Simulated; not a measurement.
# CrB2 (P6/mmm): notebook

Runs on CrB2. Level: PBE. Tasks: single point.

Everything below comes from runs of the program. Logs are shortened: lines on timing, memory, paths and dates and some standing lists are left out, and cuts for length are marked.

## (1) The crystal as given

Symmetry: P6/mmm, No. 191, hexagonal system. Conventional cell: a = 2.970 Å, b = 2.970 Å, c = 3.070 Å, α = 90.00°, β = 90.00°, γ = 120.00°. Around Cr (site symmetry 6/mmm) lie 12 B at 2.30 Å. B (site symmetry -6m2) has 3 B at 1.71 Å as nearest neighbours.

## (2) Single point, PBE, collinear spin, program default start

File input.yaml:

```yaml
crystal:
  lattice:
    - [2.97, 0.0, 0.0]
    - [-1.485, 2.5720954492, 0.0]
    - [0.0, 0.0, 3.07]
  atoms:
    - { symbol: Cr, position: [0.0, 0.0, 0.0] }
    - { symbol: B, position: [0.6666666667, 0.3333333333, 0.5] }
    - { symbol: B, position: [0.3333333333, 0.6666666667, 0.5] }
hamiltonian:
  xc: pbe
  pseudopotentials: { kind: paw }
magnetization:
  spin_polarized: true
  initial_magnetization: 0.0
  spin_locking: { lock_magnetization: hard }
kpoints:
  mp_grid: { grid: [9, 9, 7] }
scf:
  occupations: { method: fermi_dirac, width: 0.05 }
  lower_state_search: "off"
output:
  forces: true
  stress: true
  eigenvalues: true
```

Potentials or basis: built-in PAW.

Run with:

```bash
$ dft run input.yaml --threads 2 --pin off --max-ram 5632MiB --backend cpu --events-out ev --progress --plain --runs-dir out
```

Log:

```text
Warning: output.stress: scf.convergence.dr2_threshold = 1e-7 eV (the SCF's general default) is looser than the 3e-10 eV advised for a printed stress (1e-10 eV for each atom of the cell: 3). What an SCF threshold leaves in a stress goes as its square root, and in the free energy as the threshold itself, and one threshold admits the most on a small cell: of the crystals measured, under no hybrid functional and no lock of the moments, on runs that ended without the residual-converged pass, on stresses that held no estimate of that error, the worst erred by over 100 MPa in a component at 1e-7 eV an atom and by under 5 at 1e-10. Set scf.convergence.dr2_threshold to 3e-10 eV or tighter. The threshold is an SCF's pass mark: one that does not reach it within its budget of iterations ends unconverged, or closes short of it on a stop that the run arms, and scf.convergence.dr2_threshold's page says what that costs each kind of run
Warning: RAYON_NUM_THREADS=2 ignored (pool sized by the plan → 2); use --threads N
Engine: dft, aarch64-unknown-linux-gnu
Pseudopotentials: kind: paw
Pseudopotential: Cr, paw, valence charge 14, recommended cutoff 420 eV (normal), Cr.paw
Pseudopotential: B, paw, valence charge 3, recommended cutoff 420 eV (normal), B.paw
Functional definition: PBE
  parameter kappa = 0.804
  parameter beta = 0.06672455060314922
  exchange = pbe_x(kappa = kappa, mu = beta*pi^2/3)
  correlation = pbe_c(beta = beta)
Crystal: 3 atoms, lattice volume = 23.452 Å³
Basis set: ecut = 420 eV, 443 PW (Γ), exchange–correlation on 40×40×48 points (8 copies of the dense FFT grid, shifted against one another)
Bands: 14, of which v1, the nominal top of the filled ones, is band 10 counted from 1 (9 counted from 0)
Symmetry: 24 space group operations
Space group: P6/mmm (ITA 191), of the structure as read, at distance tolerance 2.9e-5 Å
k-points: 48 of 567
Non-local potential: Cr, projectors of the file, l = 0: 3, l = 1: 2, l = 2: 3, l = 3: 1
Non-local potential: B, projectors of the file, l = 0: 2, l = 1: 2, l = 2: 1
PAW form: soft (Blöchl's): semilocal exchange-correlation on the pseudo side does not see the compensation charge
PAW one-centre angular grid: Cr, 590 points (default); XC on 64 Gauss nodes
PAW one-centre angular grid: B, 110 points (default); XC on 64 Gauss nodes
Initial density: superposition of atomic densities (chi_scale 0.1, normalization cell, long waves kept (reshape's long-wave potential 0.00 eV rms))
Initial wavefunctions: pseudopotential atomic-orbital guess
Functional: x = pbe(κ = 0.804, μ = 0.2195149727645171), c = pbe(β = 0.06672455060314922)
SCF iter   1: F=—  HF=-3695.885353 eV  |F-HF|=—  |Δ(HF+E_count)|=         —  Δρ=1.58e-1 (↑1.58e-1 ↓1.58e-1)  dr2=3.07e1  dr2_m=0.00e0  M=0.000 μB ∫|m|=0.000 μB  β_m=0.30  ethr=3.10e-3  ⟨swp⟩=3.5  Hψ=3011  notcnv=0
preconditioner: auto → none  [metal: Δε(μ)=0.044 eV  Ē_g=9.788 eV  σ=0.050 eV  W_gap=0.21  n_scr=8 (ndim 8)  ℏωp=26.6 eV  f_vac=0.000  D(μ)=1.48/eV (n_scr^D=20)  sad-step TF]
SCF iter   2: F=—  HF=-3691.078760 eV  |F-HF|=—  |Δ(HF+E_count)|=    4.81e0  Δρ=3.90e-2 (↑3.90e-2 ↓3.90e-2)  dr2=2.32e0  dr2_m=0.00e0  M=0.000 μB ∫|m|=0.000 μB  β_m=0.34  ethr=3.10e-3  ⟨swp⟩=3.0  Hψ=1895  notcnv=0
SCF iter   3: F=—  HF=-3690.578516 eV  |F-HF|=—  |Δ(HF+E_count)|=   5.00e-1  Δρ=2.05e-2 (↑2.05e-2 ↓2.05e-2)  dr2=1.59e-1  dr2_m=0.00e0  M=0.000 μB ∫|m|=0.000 μB  β_m=0.47  ethr=3.10e-3  ⟨swp⟩=2.1  Hψ=1260  notcnv=0
SCF iter   4: F=—  HF=-3690.517004 eV  |F-HF|=—  |Δ(HF+E_count)|=   6.15e-2  Δρ=4.42e-3 (↑4.42e-3 ↓4.42e-3)  dr2=1.01e-2  dr2_m=0.00e0  M=0.000 μB ∫|m|=0.000 μB  β_m=0.61  ethr=7.94e-4  ⟨swp⟩=2.0  Hψ=1488  notcnv=0
SCF iter   5: F=—  HF=-3690.525597 eV  |F-HF|=—  |Δ(HF+E_count)|=   8.59e-3  Δρ=5.11e-3 (↑5.11e-3 ↓5.11e-3)  dr2=2.37e-2  dr2_m=0.00e0  M=0.000 μB ∫|m|=0.000 μB  β_m=0.61  ethr=5.04e-5  ⟨swp⟩=2.0  Hψ=1373  notcnv=0
SCF iter   6: F=—  HF=-3690.522785 eV  |F-HF|=—  |Δ(HF+E_count)|=   2.81e-3  Δρ=3.45e-4 (↑3.45e-4 ↓3.45e-4)  dr2=4.76e-5  dr2_m=0.00e0  M=0.000 μB ∫|m|=0.000 μB  β_m=0.65  ethr=5.04e-5  ⟨swp⟩=2.8  Hψ=1268  notcnv=0
SCF iter   7: F=—  HF=-3690.522799 eV  |F-HF|=—  |Δ(HF+E_count)|=   1.36e-5  Δρ=2.07e-4 (↑2.07e-4 ↓2.07e-4)  dr2=3.48e-5  dr2_m=0.00e0  M=0.000 μB ∫|m|=0.000 μB  β_m=0.55  ethr=2.38e-7  ⟨swp⟩=2.6  Hψ=1176  notcnv=0
SCF iter   8: F=—  HF=-3690.522792 eV  |F-HF|=—  |Δ(HF+E_count)|=   6.66e-6  Δρ=7.96e-5 (↑7.96e-5 ↓7.96e-5)  dr2=6.00e-6  dr2_m=0.00e0  M=0.000 μB ∫|m|=0.000 μB  β_m=0.65  ethr=1.74e-7  ⟨swp⟩=1.0  Hψ=675  notcnv=0
SCF iter   9: F=—  HF=-3690.522791 eV  |F-HF|=—  |Δ(HF+E_count)|=   7.70e-7  Δρ=9.62e-6 (↑9.62e-6 ↓9.62e-6)  dr2=1.04e-7  dr2_m=0.00e0  M=0.000 μB ∫|m|=0.000 μB  β_m=0.70  ethr=3.00e-8  ⟨swp⟩=1.9  Hψ=765  notcnv=0
SCF iter  10: F=-3690.522791 eV  HF=-3690.522791 eV  |F-HF|=4.18e-11  |Δ(HF+E_count)|=   8.77e-9  Δρ=4.94e-7 (↑4.94e-7 ↓4.94e-7)  dr2=1.57e-10  dr2_m=0.00e0  M=0.000 μB ∫|m|=0.000 μB  ethr=5.00e-10  ⟨swp⟩=3.5  Hψ=1751  notcnv=0
SCF 1 converged in 10 iterations: F = -3690.522791 eV  dr2 = 1.57e-10
SCF converged after 10 iterations
Stability checked in part: among states of this total moment the steps that led to this state did not find it unstable. No probe was made; neither looks for a lower state of another moment (fixed_total_moment; see scf.lower_state_search)
Magnetization: 0.0000 μB (10.0000 up, 10.0000 down)
Absolute magnetization: 0.0000 μB (∫|ρ↑−ρ↓|)
Spin contamination: 0.0000 ħ² per cell (⟨S²⟩ above its minimum at these occupations)
Per-site moments (μB) at R_I (Å): [(0.0, 0.9493349419585858), (0.0, 0.7073262485354702), (0.0, 0.7073262485354702)]
Free energy (F): -3690.522791 eV
Harris-Foulkes:  -3690.522791 eV  (|F-HF|=4.18e-11)
Internal energy: -3690.503151 eV  (E = F + TS)
E sigma→0 (E₀):  -3690.512971 eV
Entropy (-TS):   -0.019640 eV (-6.547 meV/atom)
Fermi energy:    16.657596 (↑ 16.657596, ↓ 16.657596) eV
--- Per-component energies (eV) ---
  E_band       = -139.969027
  E_kinetic    = 445.023609
  E_local      = -1462.198036  (includes V_loc(G=0)·N_el)
  E_nonlocal   = 101.291025
  E_hartree    = 639.004087
  E_xc         = -205.672476
  E_vxc        = -256.808057  (∫ρ·V_xc dr)
  E_paw        = -1352.598036  (= ΣΔE_a)
  E_vpaw       = -245.286234  (= ΣTr[D̂ρ^β])
  E_aug_tail   = 0.000407  (compensation charges beyond the density's cutoff)
  E_ewald      = -1855.353730
  E_smearing   = -0.019640  (= −TS)
  E_closure    = 0.000000  (closes the sum)
  Σ components = -3690.522791   (vs F -3690.522791, Δ=0.00e0)
--- Forces (eV/Å), atoms counted from 1 ---
  atom   1  Cr    -0.00000000    -0.00000000     0.00000000
  atom   2  B      0.00000000    -0.00000000     0.00000000
  atom   3  B     -0.00000000    -0.00000000    -0.00000000
  max |Σ_I F_I| component: 5.55e-17 eV/Å
--- Stress (GPa, compression-positive) ---
       -6.599123       0.000000      -0.000000
        0.000000      -6.599123      -0.000000
       -0.000000      -0.000000     -13.041430
  P = ⅓ Tr σ = -8.7466 GPa (-87.466 kbar)
--- Band table (eV; the first three rows and the last of 96) ---
  k-point 0 ↑: bands = ["-55.6404", "-27.0630", "-26.9076", "-26.9076", "1.7623", "12.8452", "12.8452", "13.2772", "13.7066", "16.3463", "16.3463", "18.8241", "18.8241", "21.7430"]
  k-point 1 ↑: bands = ["-55.6390", "-27.0816", "-26.9060", "-26.9060", "2.0392", "11.5624", "13.0712", "13.0712", "14.8916", "15.9315", "15.9315", "18.4239", "18.4239", "22.5136"]
  k-point 2 ↑: bands = ["-55.6360", "-27.1232", "-26.9024", "-26.9024", "2.7993", "9.4719", "13.7305", "13.7305", "15.2187", "15.2187", "15.8493", "17.3873", "17.3873", "23.2798"]
  k-point 47 ↓: bands = ["-55.6115", "-27.1199", "-27.0162", "-27.0162", "7.2983", "7.2983", "9.6148", "12.2277", "12.2277", "16.9190", "18.3703", "18.3703", "19.2222", "19.2222"]
```

It took 0.78 s on 2 threads of Arm Neoverse V2, shared host; peak memory 0.28 GiB.

Results:

- Free energy: -3690.5228 eV
- Pressure: -8.7 GPa
- Net moment: 0.00 μB per cell
- Absolute moment: 0.00 μB per cell

Stress tensor (GPa, compression positive):
```
 -6.60   0.00   0.00
  0.00  -6.60   0.00
  0.00   0.00 -13.04
```

Caveat: the total moment is fixed, so each spin has its own Fermi level; the thresholds are loose for stress.

## (3) Single point, PBE, collinear spin, ferromagnetic start

Edit input.yaml of step 2 so:

```diff
@@ -6,3 +6,3 @@
   atoms:
-    - { symbol: Cr, position: [0.0, 0.0, 0.0] }
+    - { symbol: Cr, position: [0.0, 0.0, 0.0], spin: 0.8 }
     - { symbol: B, position: [0.6666666667, 0.3333333333, 0.5] }
@@ -14,3 +14,3 @@
   spin_polarized: true
-  initial_magnetization: 0.0
+  initial_magnetization: 0.8
   spin_locking: { lock_magnetization: hard }
@@ -25 +25,5 @@
   eigenvalues: true
+  write_density: true
+  write_potential: true
+  elf: true
+  volumetric_format: npy
```

Potentials or basis: built-in PAW.

Run with:

```bash
$ dft run input.yaml --threads 2 --pin off --max-ram 5632MiB --backend cpu --events-out ev --progress --plain --runs-dir out
```

Log:

```text
Warning: output.stress: scf.convergence.dr2_threshold = 1e-7 eV (the SCF's general default) is looser than the 3e-10 eV advised for a printed stress (1e-10 eV for each atom of the cell: 3). What an SCF threshold leaves in a stress goes as its square root, and in the free energy as the threshold itself, and one threshold admits the most on a small cell: of the crystals measured, under no hybrid functional and no lock of the moments, on runs that ended without the residual-converged pass, on stresses that held no estimate of that error, the worst erred by over 100 MPa in a component at 1e-7 eV an atom and by under 5 at 1e-10. Set scf.convergence.dr2_threshold to 3e-10 eV or tighter. The threshold is an SCF's pass mark: one that does not reach it within its budget of iterations ends unconverged, or closes short of it on a stop that the run arms, and scf.convergence.dr2_threshold's page says what that costs each kind of run
Warning: RAYON_NUM_THREADS=2 ignored (pool sized by the plan → 2); use --threads N
[... 9 set-up lines as earlier in the session ...]
Crystal: 3 atoms, lattice volume = 23.452 Å³
Basis set: ecut = 420 eV, 443 PW (Γ), exchange–correlation on 40×40×48 points (8 copies of the dense FFT grid, shifted against one another)
Bands: 15, of which v1, the nominal top of the filled ones, is band 10 counted from 1 (9 counted from 0)
[... 2 set-up lines as earlier in the session ...]
Magnetic group: BNS 191.233 (UNI 1463), of the structure as read, at distance tolerance 2.9e-5 Å
k-points: 48 of 567
[... 5 set-up lines as earlier in the session ...]
Initial density: superposition of atomic densities (chi_scale 0.1, normalization cell)
Starting moments: Σ|m| = 0.8 μB on 1 of 3 sites
[... 12 lines left out ...]
SCF iter  10: F=—  HF=-3690.582591 eV  |F-HF|=—  |Δ(HF+E_count)|=   2.43e-6  Δρ=6.85e-5 (↑3.79e-5 ↓6.85e-5)  dr2=1.69e-6  dr2_m=1.47e-7  M=0.800 μB ∫|m|=0.838 μB  β_m=0.82  ethr=1.35e-7  ⟨swp⟩=1.4  Hψ=1509  notcnv=0  defer=3
SCF iter  11: F=—  HF=-3690.582591 eV  |F-HF|=—  |Δ(HF+E_count)|=   1.16e-7  Δρ=2.37e-5 (↑1.62e-5 ↓2.37e-5)  dr2=3.00e-7  dr2_m=9.91e-9  M=0.800 μB ∫|m|=0.838 μB  β_m=0.83  ethr=8.44e-9  ⟨swp⟩=1.2  Hψ=1470  notcnv=0  defer=3
SCF iter  12: F=-3690.582591 eV  HF=-3690.582591 eV  |F-HF|=2.07e-9  |Δ(HF+E_count)|=   3.57e-8  Δρ=3.19e-6 (↑1.71e-6 ↓3.19e-6)  dr2=3.32e-9  dr2_m=6.01e-10  M=0.800 μB ∫|m|=0.838 μB  ethr=5.00e-10  ⟨swp⟩=7.5  Hψ=8139  notcnv=0
SCF 1 converged in 12 iterations: F = -3690.582591 eV  dr2 = 3.32e-9
SCF converged after 12 iterations
Stability checked in part: among states of this total moment the steps that led to this state did not find it unstable. No probe was made; neither looks for a lower state of another moment (fixed_total_moment; see scf.lower_state_search)
Magnetization: 0.8000 μB (10.4000 up, 9.6000 down)
Absolute magnetization: 0.8378 μB (∫|ρ↑−ρ↓|, with the PAW one-centre terms)
Spin contamination: 0.0157 ħ² per cell (⟨S²⟩ above its minimum at these occupations)
Per-site moments (μB) at R_I (Å): [(0.7482977757461458, 0.9493349419585858), (-0.004638349098204061, 0.7073262485354702), (-0.004638349098204068, 0.7073262485354702)]
Free energy (F): -3690.582591 eV
Harris-Foulkes:  -3690.582591 eV  (|F-HF|=2.07e-9)
Internal energy: -3690.566119 eV  (E = F + TS)
E sigma→0 (E₀):  -3690.574355 eV
Entropy (-TS):   -0.016472 eV (-5.491 meV/atom)
Fermi energy:    16.547519 (↑ 16.485905, ↓ 16.609133) eV
--- Per-component energies (eV) ---
  E_band       = -139.173403
  E_kinetic    = 445.184292
  E_local      = -1463.493537  (includes V_loc(G=0)·N_el)
  E_nonlocal   = 101.799871
  E_hartree    = 639.994382
  E_xc         = -205.705640
  E_vxc        = -256.840149  (∫ρ·V_xc dr)
  E_paw        = -1352.992160  (= ΣΔE_a)
  E_vpaw       = -245.810335  (= ΣTr[D̂ρ^β])
  E_aug_tail   = 0.000404  (compensation charges beyond the density's cutoff)
  E_ewald      = -1855.353730
  E_smearing   = -0.016472  (= −TS)
  E_closure    = 0.000000  (closes the sum)
  Σ components = -3690.582591   (vs F -3690.582591, Δ=0.00e0)
--- Forces (eV/Å), atoms counted from 1 ---
  atom   1  Cr    -0.00000000     0.00000000     0.00000000
  atom   2  B      0.00000000    -0.00000000     0.00000000
  atom   3  B     -0.00000000     0.00000000    -0.00000000
  max |Σ_I F_I| component: 1.11e-16 eV/Å
--- Stress (GPa, compression-positive) ---
       -5.968835       0.000000      -0.000000
        0.000000      -5.968835      -0.000000
       -0.000000      -0.000000      -7.681678
  P = ⅓ Tr σ = -6.5398 GPa (-65.398 kbar)
--- Band table (eV; the first three rows and the last of 96) ---
  k-point 0 ↑: bands = ["-55.9600", "-27.3847", "-27.2216", "-27.2216", "1.7425", "12.7101", "12.7101", "12.8705", "13.6870", "16.2280", "16.2280", "18.6362", "18.6362", "21.7387", "21.7387"]
  k-point 1 ↑: bands = ["-55.9587", "-27.4031", "-27.2200", "-27.2200", "2.0205", "11.4251", "12.9331", "12.9331", "14.5566", "15.8226", "15.8226", "18.2453", "18.2453", "22.5013", "22.5013"]
  k-point 2 ↑: bands = ["-55.9557", "-27.4443", "-27.2165", "-27.2165", "2.7844", "9.3981", "13.5814", "13.5814", "15.1210", "15.1210", "15.3713", "17.2327", "17.2327", "23.2742", "24.1529"]
  k-point 47 ↓: bands = ["-55.0806", "-26.6235", "-26.6235", "-26.3617", "7.3286", "7.3286", "9.6718", "12.3078", "12.3078", "17.8773", "18.6771", "18.6771", "19.4953", "19.4953", "22.3247"]
```

It took 1.9 s on 2 threads of Arm Neoverse V2, shared host; peak memory 0.29 GiB.

Results:

```
Free energy     : -3690.5826 eV
Pressure        : -6.5 GPa
Net moment      : 0.80 μB per cell
Absolute moment : 0.84 μB per cell
Site moments    : Cr +0.75; B -0.00 μB
```

Stress tensor (GPa, compression positive):
```
-5.97  0.00  0.00
 0.00 -5.97  0.00
 0.00  0.00 -7.68
```

Caveat: the total moment is fixed, so each spin has its own Fermi level; a cell with one magnetic atom can't hold antiferromagnetic order, which such compounds often take; the thresholds are loose for stress.

## (4) Single point, PBE, collinear spin, ferromagnetic start

Edit input.yaml of step 3 so:

```diff
@@ -6,3 +6,3 @@
   atoms:
-    - { symbol: Cr, position: [0.0, 0.0, 0.0], spin: 0.8 }
+    - { symbol: Cr, position: [0.0, 0.0, 0.0], spin: 1.5 }
     - { symbol: B, position: [0.6666666667, 0.3333333333, 0.5] }
@@ -14,3 +14,3 @@
   spin_polarized: true
-  initial_magnetization: 0.8
+  initial_magnetization: 1.5
   spin_locking: { lock_magnetization: hard }
@@ -25,5 +25 @@
   eigenvalues: true
-  write_density: true
-  write_potential: true
-  elf: true
-  volumetric_format: npy
```

Run with:

```bash
$ dft run input.yaml --threads 2 --pin off --max-ram 5632MiB --backend cpu --events-out ev --progress --plain --runs-dir out
```

It took 1.7 s on 2 threads of Arm Neoverse V2, shared host; peak memory 0.28 GiB.

The run converged. Its results:

```
Free energy     : -3690.5914 eV
Pressure        : -2.4 GPa
Net moment      : 1.50 μB per cell
Absolute moment : 1.61 μB per cell
Site moments    : Cr +1.42; B -0.02 μB
```

Stress tensor (GPa, compression positive):
```
-1.31  0.00  0.00
 0.00 -1.31  0.00
 0.00  0.00 -4.66
```

Caveat: the total moment is fixed, so each spin has its own Fermi level; a cell with one magnetic atom can't hold antiferromagnetic order, which such compounds often take; the thresholds are loose for stress.

## (5) Overview

```csv
spin,fixed moment (μB),pressure (GPa),moment (μB)
"collinear, program default start",0.0,-8.7,0.00
"collinear, ferromagnetic start",0.8,-6.5,0.80
"collinear, ferromagnetic start",1.5,-2.4,1.50
```

Alike in all rows: task single point; level PBE; potentials or basis built-in PAW; cell as given; k mesh 9 × 9 × 7; cutoff (eV) 420; smearing fermi-dirac 0.05 eV.

Caveats: the total moment is fixed, so each spin has its own Fermi level; the thresholds are loose for stress; a cell with one magnetic atom can't hold antiferromagnetic order, which such compounds often take (some runs).

Total energies depend on the potentials used, so only differences within one code and one set of settings carry meaning.
